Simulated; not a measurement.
**Field gradients of Ta2Tl4S11 from run to run**

Cell of run 1: a computed structure from the Materials Project (it need not be an observed phase) whose atoms were relaxed with PBE, the cell held.

Space group P-1 (No. 2); a = 8.0019, b = 9.0165, c = 13.3193 Å, α = 72.13°, β = 89.21°, γ = 85.25°.

```csv
site,Wyckoff,site symmetry,x,y,z
Ta1,2i,1,0.6655,0.8890,0.8095
Ta3,2i,1,0.8751,0.6374,0.6954
Tl5,2i,1,0.7597,0.5791,0.4153
Tl7,2i,1,0.4993,0.7276,0.1142
Tl9,2i,1,0.7844,0.0339,0.4270
Tl11,2i,1,0.9418,0.2366,0.0226
S13,2i,1,0.9938,0.2906,0.4664
S15,2i,1,0.6100,0.8102,0.6288
S17,2i,1,0.9527,0.3548,0.7537
S19,2i,1,0.8961,0.5114,0.1856
S21,2i,1,0.6044,0.5709,0.6482
S23,2i,1,0.6360,0.1364,0.6668
S25,2i,1,0.2718,0.0425,0.0434
S27,2i,1,0.4778,0.6828,0.8819
S29,2i,1,0.2694,0.3997,0.1116
S31,2i,1,0.0422,0.1333,0.2535
S33,2i,1,0.4125,0.0708,0.7468
```

One atom of each set is listed.

All runs are DFT with the program (plane waves and PAW, scalar-relativistic unless spin–orbit coupling is named, Γ-centred meshes, Fermi–Dirac smearing where given) in this cell.

Run 1: PBE, atoms relaxed; 420 eV, 4×4×3 k-points, smearing 0.02 eV.
Run 2: r2SCAN, at the relaxed atoms; 500 eV, 4×4×3 k-points, smearing 0.02 eV.
Run 3: PBEsol, at the relaxed atoms; 420 eV, 4×4×3 k-points, smearing 0.02 eV.

| run | Ta1 V_zz (η) | Ta3 V_zz (η) | S13 V_zz (η) |
| --- | --- | --- | --- |
| 1 | 13.84 (0.49) | 15.41 (0.55) | -4.16 (0.48) |
| 2 | 14.56 (0.45) | 16.06 (0.48) | -3.36 (0.54) |
| 3 | ? | ? | ? |

V_zz in 10²¹ V/m²; 3 of the 17 sets of like atoms are followed.

Task: Estimate the row of run 3.

Result: Ta1: 13.68 (0.50); Ta3: 15.26 (0.57); S13: -4.54 (0.45). It lies nearest to run 1, from whose tensors on these sites it differs by 0.38 at most (largest principal value of the difference, on S13).

Without spin–orbit coupling the gradients at and beside Ta can be off by some per cent, at some sites by more. With these PAW files V_zz is typically within 2 to 3 % of all-electron values, but misses above 10 % occur on Ta. In runs 2, 3 the atoms aren't at the calculated equilibrium (largest force 0.27, 0.27 eV/Å).

Cost: 3 timed runs behind this (inputs of 34 atoms) needed 2.5 to 7.1 min of wall time each, on 4 threads of Arm Neoverse V2. Launch command: `dft run input.yaml --threads 4 --pin off --max-ram 8192MiB --backend cpu --events-out ev --progress --plain --runs-dir out`. The hosts were shared with other jobs. The program was a development build.
